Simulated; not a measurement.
# Elastic constants of Cu3Pt at 15 GPa (stress–strain coefficients): input and output

These are results of DFT PBEsol, scalar-relativistic, plane waves, PAW, not measurements.

Launched with:
```bash
dft run input.yaml --threads 1 --pin off --max-ram 3072MiB --backend cpu --events-out ev --progress --plain --runs-dir out
```

Input (bare energies are in eV):
```yaml
crystal:
  lattice:
    - [3.5897389773, 0.0, 0.0]
    - [0.0, 3.5897389773, 0.0]
    - [0.0, 0.0, 3.5897389773]
  atoms:
    - { symbol: Cu, position: [0.0, 0.5, 0.5] }
    - { symbol: Cu, position: [0.5, 0.0, 0.5] }
    - { symbol: Cu, position: [0.5, 0.5, 0.0] }
    - { symbol: Pt, position: [0.0, 0.0, 0.0] }
basis:
  ecutwfc: 420
kpoints:
  mp_grid: { grid: [12, 12, 12] }
hamiltonian:
  xc: pbesol
scf:
  occupations: { method: fermi_dirac, width: 0.15 }
output:
  forces: true
  stress: true
  eigenvalues: true
elastic:
  mode: relaxed_ion
  amplitude: 0.005
  stencil: two_point
```

From the output:
```
--- Elastic constants: 2 strain directions × 2 members + reference (group order 48) ---
  dense FFT box of the reference and of every strained cell: 25×25×25
  strains applied: 11, 23; error gains: componentwise 1.00 (the most a stress slope's error grows in a printed constant), spectral 1.73 (1 for all six strains in a standard setting)
  C = ∂σ_k/∂η_j (tension-positive GPa; Voigt order 11 22 33 23 13 12):
       331.697    241.996    241.996     -0.000     -0.000     -0.000
       241.996    331.697    241.996     -0.000     -0.000     -0.000
       241.996    241.996    331.697     -0.000     -0.000     -0.000
         0.000      0.000     -0.000    132.054      0.000     -0.000
         0.000      0.000     -0.000      0.000    132.054      0.000
         0.000      0.000      0.000      0.000      0.000    132.054
  reference stress σ⁰ (GPa):    -15.000    -15.000    -15.000      0.000     -0.000     -0.000
  C* (energy form; C + prestress term) asymmetry max|C*_kj − C*_jk| = 1.421e-13 GPa — a small one proves nothing (zero by symmetry where the batch's group is 432, −43m or m−3m); a large one is finite-difference/SCF noise where every solve ...
  moduli (Voigt/Reuss/Hill, GPa): K = 271.90/271.90/271.90   G = 97.17/74.28/85.73   E = 232.72   ν = 0.357
  mechanically stable: yes (min eigenvalue of sym C = 89.70 GPa)
  strain η (Voigt 11):  stress-route row diagonal C_11 = 331.70 GPa, energy-path curvature d²(F+E_count+ΔE)/dδ²/Ω₀ = 331.93 GPa
         δ    σ_11 (GPa) F (eV) n_scf n_hpsi n_pw
    -5.000e-3     -16.6780      -32150.5651863      12  186338    921   relax 0 steps, max|allowed force component| 2.29e-29 eV/Å
     5.000e-3     -13.3611      -32150.6085050       9  169949    929   relax 0 steps, max|allowed force component| 1.30e-29 eV/Å
  strain η (Voigt 23):  stress-route row diagonal C_44 = 132.05 GPa, energy-path curvature d²(F+E_count+ΔE)/dδ²/Ω₀ = 139.70 GPa
         δ    σ_23 (GPa) F (eV) n_scf n_hpsi n_pw
    -5.000e-3      -0.6603      -32150.5875364       9  233320    927   relax 0 steps, max|allowed force component| 1.81e-29 eV/Å
     5.000e-3       0.6603      -32150.5875364       9  224478    927   relax 0 steps, max|allowed force component| 4.10e-29 eV/Å
```

The run took 2.2 min on 1 thread of Arm Neoverse V2 (shared host), peak memory 0.74 GiB.

In a metal, frequencies and elastic constants depend on the k mesh and the smearing, soft modes and shear constants most. Spin–orbit coupling is left out, which can shift energies with elements as heavy as these. Other phases may be more stable at this pressure.